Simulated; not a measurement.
Runs of the program on InP. It takes space group P6_3mc (No. 186, hexagonal). The conventional cell has a = 4.168 Å, b = 4.168 Å, c = 6.840 Å, α = 90.00°, β = 90.00°, γ = 120.00°. In (site symmetry 3m) has 4 P at 2.55 to 2.56 Å as nearest neighbours. Around P (site symmetry 3m) lie 4 In at 2.55 to 2.56 Å. Measurements of this composition are mostly on another form, of space group No. 216.

```tsv
task	level	spin	cell	k mesh	cutoff (eV)	smearing	points for each segment of the path	mesh quality	gap on the mesh (eV)	pressure (GPa)	relaxed volume (Å³/atom)
band structure	PBEsol	SOC, no magnetisation	as given	7 × 7 × 4	420	fermi-dirac 0.05 eV	14	not flagged	(b)	-1.0	-
phonons	LDA	off	as given	6 × 6 × 4	420	fixed	-	not flagged	0.42	-	-
relaxation of cell and atoms	r2SCAN+D3(BJ)	off	relaxed	7 × 7 × 4	500	fermi-dirac 0.05 eV	-	not flagged	(a)	0.0	25.41
band structure	B3LYP	off	as given	4 × 4 × 3	420	fermi-dirac 0.05 eV	4	coarse	1.67	2.8	-
relaxation of cell and atoms	RPBE+D3(BJ)	off	relaxed	7 × 7 × 4	420	fermi-dirac 0.05 eV	-	not flagged	(c)	0.0	23.28
```

Alike in all rows: potentials or basis built-in PAW.

Question: Estimate the missing entries.

Answer: (a) 1.18; (b) 0.53; (c) 1.38.

Caveats: some runs use coarse meshes; the PAW data sets come from PBE, with cores solved anew for the run's functional, which leaves a small shift of forces and pressure; spin-orbit coupling is left out, which moves the levels of the heavy elements (some runs); odd divisions of the mesh miss points on the zone boundary, where band edges often lie, so the gap on the mesh can be too wide (some runs); the plane-wave basis is chosen anew once the cell has moved, so the energies of steps on either side of that aren't comparable (some runs); the dispersion damping was fitted for another functional or another form of the correction (some runs); the thresholds are loose for stress (some runs).

A k mesh can miss the band edges, and rows without SOC leave out spin-orbit coupling on In.

Runs at the PBE level aren't shown here.

Wall times: RPBE+D3(BJ) cell relaxation (4 atoms), 14 s; r2SCAN+D3(BJ) cell relaxation (4 atoms), 24 s; PBEsol band structure with spin-orbit coupling (4 atoms), 63 s; LDA phonon run, 2 min; B3LYP band structure (4 atoms), 3.2 min. They ran on 2 threads of Arm Neoverse V1 or Arm Neoverse V2. Launch command of the longest: `dft run input.yaml --threads 2 --pin off --max-ram 5632MiB --backend cpu --events-out ev --progress --plain --runs-dir out`. The times give a sense of scale, and aren't a controlled comparison. The hosts were shared with other jobs. The program was a development build.
